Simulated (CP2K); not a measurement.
RuN:

```xyz
2
Lattice="3.2274 0.0000 0.0000 1.6137 2.7950 0.0000 1.6137 0.9317 2.6352" Properties=species:S:1:pos:R:3 pbc="T T T"
Ru    0.0000    0.0000    0.0000
N     1.6137    0.9317    0.6588
```

The cell comes from a database or a generator and needn't be the stable form of this composition.

| Item | Value |
| --- | --- |
| Program | CP2K 2026.2 |
| Task | single point |
| Functional | PBE |
| Potentials or basis | POTENTIAL_UZH Ru GTH-PBE-q16, N GTH-PBE-q5; TZVP-MOLOPT-PBE-GTH basis |
| Density cutoff | 6123 eV |
| k mesh | 10 × 10 × 10 |
| Occupations | fermi-dirac, width 0.05 eV |
| Spin | no spin polarisation |

On this cell: pressure -0.1 GPa; largest force zero by symmetry; band gap on the k mesh none (metal or under the smearing width).

The same run follows on a disturbed copy (atoms moved at random, drawn with an rms of 0.05 Å):

```
Ru N
1.0
     3.22743    0.00000    0.00000
     1.61371    2.79504    0.00000
     1.61371    0.93168    2.63518
Ru N
1 1
Direct
  0.98410 0.00431 0.01264
  0.24401 0.26279 0.24652
```

Task: What changes?

Result: The energy (extrapolated to zero smearing) moves by +6.7 meV/atom; pressure 0.1 GPa; largest force 0.580 eV/Å; band gap on the k mesh none (metal or under the smearing width).

Forces in eV/Å, atoms in the order of the input:
```
Ru   0.265  0.116 -0.502
N   -0.265 -0.113  0.501
```

Stress tensor (GPa, compression positive):
```
 1.37 -1.49 -0.89
-1.49  2.67 -0.38
-0.89 -0.38 -3.62
```

Caveats: the basis of atomic orbitals isn't converged, which shifts pressures, moduli and gaps.

Run times: of two timed runs behind this (PBE single point; inputs of 2 atoms), the shorter took 92 s of wall time and the longer 2.6 min, on one thread of Arm Neoverse V1. Launch command: `OMP_NUM_THREADS=1 cp2k.psmp -i run_scf.inp -o run_scf.out`. The hosts were shared with other jobs, which can slow a run.
